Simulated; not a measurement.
# Mo: single points about a listed cell, part 2 of 2

How do energy, forces, pressure and gap of Mo change under random distortions, further strains and shifts, swapped elements, distortions that keep the symmetry, other functionals? Each case is one self-consistent run.

DFT PBE, scalar-relativistic, plane waves, PAW.

## (6) Random moves and strain, cell strained

What differs from the listed cell: strain xx, yy, zz, yz, xz, xy = +1.8, +2.9, +1.0, -0.8, +0.3, -0.1 %.

File input.yaml:

```yaml
crystal:
  lattice:
    - [0.00497705, 2.0566702, 2.01804265]
    - [2.05781875, -0.0179738, 2.0409935]
    - [2.050061, 2.0718633, -0.01021605]
  atoms:
    - { symbol: Mo, position: [0.0, 0.0, 0.0] }
basis:
  ecutwfc: 420
kpoints:
  mp_grid: { grid: [16, 16, 16] }
hamiltonian:
  xc: pbe
scf:
  occupations: { method: gaussian, width: 0.1 }
output:
  forces: true
  stress: true
  eigenvalues: true
```

Started as:

```sh
dft run input.yaml --threads 1 --pin off --max-ram 1331MiB --backend cpu --events-out ev --progress --plain --runs-dir out
```

Log (excerpt; [...] marks lines left out):

```text
Warning: RAYON_NUM_THREADS=1 ignored (pool sized by the plan → 1); use --threads N
[...]
Pseudopotentials: kind: paw
Pseudopotential: Mo, paw, valence charge 14, recommended cutoff 420 eV (normal), Mo.paw
Functional definition: PBE
[...]
Crystal: 1 atoms, lattice volume = 17.306 Å³
Basis set: ecut = 420 eV, 331 PW (Γ), exchange–correlation on 40×40×40 points (8 copies of the dense FFT grid, shifted against one another)
Bands: 11, of which v1, the nominal top of the filled ones, is band 7 counted from 1 (6 counted from 0)
Symmetry: 2 space group operations
Space group: P-1 (ITA 2), of the structure as read, at distance tolerance 2.6e-5 Å
k-points: 2052 of 4096
[...]
SCF iter   1: F=—  HF=-4955.537164 eV  |F-HF|=—  |Δ(HF+E_count)|=         —  Δρ=3.82e-3  dr2=2.45e-3  ethr=1.77e-3  ⟨swp⟩=5.0  Hψ=132124  notcnv=0
[...]
SCF iter   6: F=-4955.536546 eV  HF=-4955.536546 eV  |F-HF|=1.50e-10  |Δ(HF+E_count)|=   2.81e-9  Δρ=2.95e-6  dr2=5.66e-10  ethr=6.02e-11  ⟨swp⟩=1.5  Hψ=70822  notcnv=0
[...]
SCF converged after 6 iterations
Free energy (F): -4955.536546 eV
[...]
E sigma→0 (E₀):  -4955.532833 eV
Entropy (-TS):   -0.007426 eV (-7.426 meV/atom)
Fermi energy:    18.340420 eV
[...]
--- Forces (eV/Å), atoms counted from 1 ---
  atom   1  Mo     0.00000000     0.00000000     0.00000000
[...]
--- Stress (GPa, compression-positive) ---
      -15.639472      -0.053233       0.287091
       -0.053233     -13.663638      -0.616846
        0.287090      -0.616846     -17.508370
  P = ⅓ Tr σ = -15.6038 GPa (-156.038 kbar)
--- Band table (eV; the first three rows and the last of 2052) ---
  k-point 0: bands = ["-42.4300", "-15.9305", "-15.9074", "-15.8876", "11.8535", "17.5581", "17.7224", "17.8858", "19.9889", "20.2307", "31.2919"]
[...]
```

It took 14 s on 1 thread of an x86-64 CPU, shared host; peak memory 0.77 GiB.

## (7) Functional and cell changed: r2SCAN

What differs from the listed cell: strain xx, yy, zz, yz, xz, xy = +5.0, +5.0, +5.0, +0.0, +0.0, +0.0 %.

File input.yaml:

```yaml
crystal:
  lattice:
    - [0.0, 2.11492385, 2.11492385]
    - [2.11492385, 0.0, 2.11492385]
    - [2.11492385, 2.11492385, 0.0]
  atoms:
    - { symbol: Mo, position: [0.0, 0.0, 0.0] }
basis:
  ecutwfc: 500
kpoints:
  mp_grid: { grid: [18, 18, 18] }
hamiltonian:
  xc: r2scan
scf:
  occupations: { method: gaussian, width: 0.1 }
output:
  forces: true
  stress: true
  eigenvalues: true
  populations: true
```

Started as:

```sh
dft run input.yaml --threads 1 --pin off --max-ram 1331MiB --backend cpu --events-out ev --progress --plain --runs-dir out
```

Log (excerpt; [...] marks lines left out):

```text
Warning: RAYON_NUM_THREADS=1 ignored (pool sized by the plan → 1); use --threads N
[...]
[... 1 set-up line as earlier in the session ...]
Pseudopotential: Mo, paw, valence charge 14, recommended cutoff 500 eV (meta_gga), Mo.paw
Functional definition: r2SCAN
[...]
Crystal: 1 atoms, lattice volume = 18.920 Å³
Basis set: ecut = 500 eV, 531 PW (Γ), exchange–correlation on 96×96×96 points (64 copies of the dense FFT grid, shifted against one another)
Bands: 11, of which v1, the nominal top of the filled ones, is band 7 counted from 1 (6 counted from 0)
[... 1 set-up line as earlier in the session ...]
Space group: Fm-3m (ITA 225), of the structure as read, at distance tolerance 2.7e-5 Å
k-points: 195 of 5832
[...]
SCF iter   1: F=—  HF=-4966.764745 eV  |F-HF|=—  |Δ(HF+E_count)|=         —  Δρ=8.27e-3  dr2=6.75e-3  dr2_τ=1.72e-2  ethr=1.77e-3  ⟨swp⟩=5.0  Hψ=13031  notcnv=0
[...]
SCF iter   6: F=-4966.770337 eV  HF=-4966.770337 eV  |F-HF|=1.19e-10  |Δ(HF+E_count)|=   5.48e-8  Δρ=9.29e-6  dr2=8.58e-9  dr2_τ=1.26e-9  ethr=3.12e-10  ⟨swp⟩=2.4  Hψ=7557  notcnv=0
[...]
SCF converged after 6 iterations
Free energy (F): -4966.770337 eV
[...]
E sigma→0 (E₀):  -4966.766362 eV
Entropy (-TS):   -0.007950 eV (-7.950 meV/atom)
Fermi energy:    16.402306 eV
[...]
--- Forces (eV/Å), atoms counted from 1 ---
  atom   1  Mo    -0.00000000     0.00000000    -0.00000000
[...]
--- Stress (GPa, compression-positive) ---
      -30.919855      -0.000000       0.000000
       -0.000000     -30.919855      -0.000000
        0.000000      -0.000000     -30.919855
  P = ⅓ Tr σ = -30.9199 GPa (-309.199 kbar)
--- Band table (eV; the first three rows and the last of 195) ---
  k-point 0: bands = ["-46.4191", "-19.2460", "-19.2460", "-19.2460", "9.8072", "15.8385", "15.8385", "15.8385", "18.1573", "18.1573", "29.7299"]
[...]
--- Löwdin populations: 1 site ---
  site symbol       q [e]
     0     Mo     13.9099
  spilling = 0.006436 (of n_electrons = 14.000000)
```

It took 3.4 s on 1 thread of an x86-64 CPU, shared host; peak memory 0.49 GiB.

By site:

```
atom  Löwdin electrons
 Mo1             13.91
```

## (8) A distortion of lower symmetry

The change: strain xx, yy, zz, yz, xz, xy = -1.5, -4.2, -2.8, +0.0, +0.0, +4.0 %.

File input.yaml:

```yaml
crystal:
  lattice:
    - [0.0806, 1.9312163, 1.95956735]
    - [1.98431155, 0.0806, 1.95956735]
    - [2.06491155, 2.0118163, 0.0]
  atoms:
    - { symbol: Mo, position: [0.0, 0.0, 0.0] }
basis:
  ecutwfc: 420
kpoints:
  mp_grid: { grid: [16, 16, 16] }
hamiltonian:
  xc: pbe
scf:
  occupations: { method: gaussian, width: 0.1 }
output:
  forces: true
  stress: true
  eigenvalues: true
```

Started as:

```sh
dft run input.yaml --threads 1 --pin off --max-ram 1331MiB --backend cpu --events-out ev --progress --plain --runs-dir out
```

Log (excerpt; [...] marks lines left out):

```text
Warning: RAYON_NUM_THREADS=1 ignored (pool sized by the plan → 1); use --threads N
[...]
[... 3 set-up lines as earlier in the session ...]
[...]
Crystal: 1 atoms, lattice volume = 14.993 Å³
Basis set: ecut = 420 eV, 297 PW (Γ), exchange–correlation on 40×40×40 points (8 copies of the dense FFT grid, shifted against one another)
Bands: 11, of which v1, the nominal top of the filled ones, is band 7 counted from 1 (6 counted from 0)
Symmetry: 4 space group operations
Space group: C2/m (ITA 12), of the structure as read, at distance tolerance 2.5e-5 Å
k-points: 1098 of 4096
[...]
SCF iter   1: F=—  HF=-4955.544793 eV  |F-HF|=—  |Δ(HF+E_count)|=         —  Δρ=3.81e-3  dr2=1.64e-3  ethr=1.77e-3  ⟨swp⟩=5.0  Hψ=71499  notcnv=0
[...]
SCF iter   6: F=-4955.544345 eV  HF=-4955.544345 eV  |F-HF|=2.55e-11  |Δ(HF+E_count)|=   2.37e-9  Δρ=6.72e-7  dr2=3.96e-11  ethr=2.67e-11  ⟨swp⟩=1.4  Hψ=38090  notcnv=0
[...]
SCF converged after 6 iterations
Free energy (F): -4955.544345 eV
[...]
E sigma→0 (E₀):  -4955.540917 eV
Entropy (-TS):   -0.006856 eV (-6.856 meV/atom)
Fermi energy:    21.820480 eV
[...]
--- Forces (eV/Å), atoms counted from 1 ---
  atom   1  Mo     0.00000000     0.00000000    -0.00000000
[...]
--- Stress (GPa, compression-positive) ---
       21.795519      -0.773321       0.000000
       -0.773321      15.743930      -0.000000
        0.000000      -0.000000      22.093329
  P = ⅓ Tr σ = 19.8776 GPa (198.776 kbar)
--- Band table (eV; the first three rows and the last of 1098) ---
  k-point 0: bands = ["-39.0192", "-12.2984", "-12.2066", "-12.0456", "14.8073", "20.1823", "20.6946", "21.6562", "23.7108", "24.1062", "34.7310"]
[...]
```

Run time: 5.9 s. Hardware: 1 thread of an x86-64 CPU, shared host; peak memory 0.58 GiB.

## (9) Another functional, on a distorted cell: r2SCAN

What differs from the listed cell: strain xx, yy, zz, yz, xz, xy = +4.7, +4.7, +4.7, +0.0, +0.0, +0.0 %.

File input.yaml:

```yaml
crystal:
  lattice:
    - [0.0, 2.10952365, 2.10952365]
    - [2.10952365, 0.0, 2.10952365]
    - [2.10952365, 2.10952365, 0.0]
  atoms:
    - { symbol: Mo, position: [0.0, 0.0, 0.0] }
basis:
  ecutwfc: 500
kpoints:
  mp_grid: { grid: [18, 18, 18] }
hamiltonian:
  xc: r2scan
scf:
  occupations: { method: gaussian, width: 0.1 }
output:
  forces: true
  stress: true
  eigenvalues: true
```

Started as:

```sh
dft run input.yaml --threads 1 --pin off --max-ram 1331MiB --backend cpu --events-out ev --progress --plain --runs-dir out
```

Log (excerpt; [...] marks lines left out):

```text
Warning: RAYON_NUM_THREADS=1 ignored (pool sized by the plan → 1); use --threads N
[...]
[... 3 set-up lines as earlier in the session ...]
[...]
Crystal: 1 atoms, lattice volume = 18.775 Å³
Basis set: ecut = 500 eV, 531 PW (Γ), exchange–correlation on 96×96×96 points (64 copies of the dense FFT grid, shifted against one another)
Bands: 11, of which v1, the nominal top of the filled ones, is band 7 counted from 1 (6 counted from 0)
[... 2 set-up lines as earlier in the session ...]
k-points: 195 of 5832
[...]
SCF iter   1: F=—  HF=-4966.792537 eV  |F-HF|=—  |Δ(HF+E_count)|=         —  Δρ=8.27e-3  dr2=6.57e-3  dr2_τ=1.70e-2  ethr=1.77e-3  ⟨swp⟩=5.0  Hψ=13061  notcnv=0
[...]
SCF iter   6: F=-4966.797851 eV  HF=-4966.797851 eV  |F-HF|=2.53e-10  |Δ(HF+E_count)|=   3.88e-8  Δρ=8.21e-6  dr2=6.63e-9  dr2_τ=1.03e-9  ethr=2.19e-10  ⟨swp⟩=3.0  Hψ=7883  notcnv=0
[...]
SCF converged after 6 iterations
Free energy (F): -4966.797851 eV
[...]
E sigma→0 (E₀):  -4966.793946 eV
Entropy (-TS):   -0.007811 eV (-7.811 meV/atom)
Fermi energy:    16.558251 eV
[...]
--- Forces (eV/Å), atoms counted from 1 ---
  atom   1  Mo    -0.00000000     0.00000000    -0.00000000
[...]
--- Stress (GPa, compression-positive) ---
      -30.067017      -0.000000       0.000000
       -0.000000     -30.067017      -0.000000
        0.000000      -0.000000     -30.067017
  P = ⅓ Tr σ = -30.0670 GPa (-300.670 kbar)
--- Band table (eV; the first three rows and the last of 195) ---
  k-point 0: bands = ["-46.2550", "-19.0720", "-19.0720", "-19.0720", "9.9361", "15.9877", "15.9877", "15.9877", "18.3314", "18.3314", "29.8949"]
[...]
```

Run time: 3.3 s. Hardware: 1 thread of an x86-64 CPU, shared host; peak memory 0.5 GiB.

## (10) Summary of results

The summary covers parts 1 to 2.

```
step                                                case  energy (meV/atom)  pressure (GPa)  largest force (eV/Å)  gap on the mesh (eV)
   3  substitution of an element, cell strained: Mo → Pd                n/a            41.0                  0.00                  0.00
   4              random moves and strain, cell strained               +0.0           -16.2                  0.00                  0.00
   5                     a change within the space group            +112.9*           -23.8                  0.00                  0.00
   6              random moves and strain, cell strained               -8.0           -15.6                  0.00                  0.00
   7                 functional and cell changed: r2SCAN                n/a           -30.9                  0.00                  0.00
   8                      a distortion of lower symmetry              -16.1            19.9                  0.00                  0.00
   9     another functional, on a distorted cell: r2SCAN                n/a           -30.1                  0.00                  0.00
```

Energies are counted from step 4, with the smearing taken to zero; a star marks another k mesh, which can shift energies by itself, so starred rows don't rank against the others. Other atoms or functionals have another zero of energy (n/a). A gap of 0.00 means none on the mesh at this level.

**Reading.** With one atom in the cell, moving it shifts the whole crystal, so no force arises from that. The distorted cells of the listed formula and level show no gap on the mesh.
